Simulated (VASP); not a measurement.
Here is a VASP 6.6.1 calculation.

File INCAR:

```
SYSTEM = SiTe2
ALGO = Fast ; EDIFF = 1E-8
ENCUT = 520 ; GGA = 91
ISIF = 2 ; ISMEAR = 0
LASPH = .True. ; LCHARG = .False.
LEFG = .True. ; LREAL = .False.
LWAVE = .False. ; NELM = 60
PREC = Accurate ; SIGMA = 0.05
```

KPOINTS

```
k-points
0
Gamma
  8 8 4
  0 0 0
```

Contents of POSCAR:

```
SiTe2
1.0
    3.8004703723      0.0000000000      0.0000000000
   -1.9002351861      3.2913038887      0.0000000000
    0.0000000000      0.0000000000      7.0790864000
Te Si
2 1
Direct
    0.6666666667      0.3333333333      0.2265916000
    0.3333333333      0.6666666667      0.7734084000
    0.0000000000      0.0000000000      0.0000000000
```

Potentials or basis: VASP PAW PBE potentials, release 64 (Te, Si).

The run is started by

```sh
$ cat potpaw_PBE.64/Te/POTCAR potpaw_PBE.64/Si/POTCAR > POTCAR
$ mpirun -np 1 vasp_std > vasp.out
```

**Question.** Predict the largest force.

**Answer.** 0.299 eV/Å.

**Question.** What does it give for the band gap on the k mesh?

**Answer.** None (metal or under the smearing width).

Forces in eV/Å, atoms in the order of the input:
```
Te   0.000  0.000  0.299
Te   0.000  0.000 -0.299
Si   0.000  0.000  0.000
```

Caveat: the PAW data sets were made with another functional, which shifts forces and pressure a little. The run has no spin-orbit coupling, so splittings on Te are missing.

Cost: the VASP run behind this (3 atoms in its input) took 31 s (wall time) on one MPI rank of Intel Xeon Platinum 8559C (Emerald Rapids). The host was shared, so the time is rough.
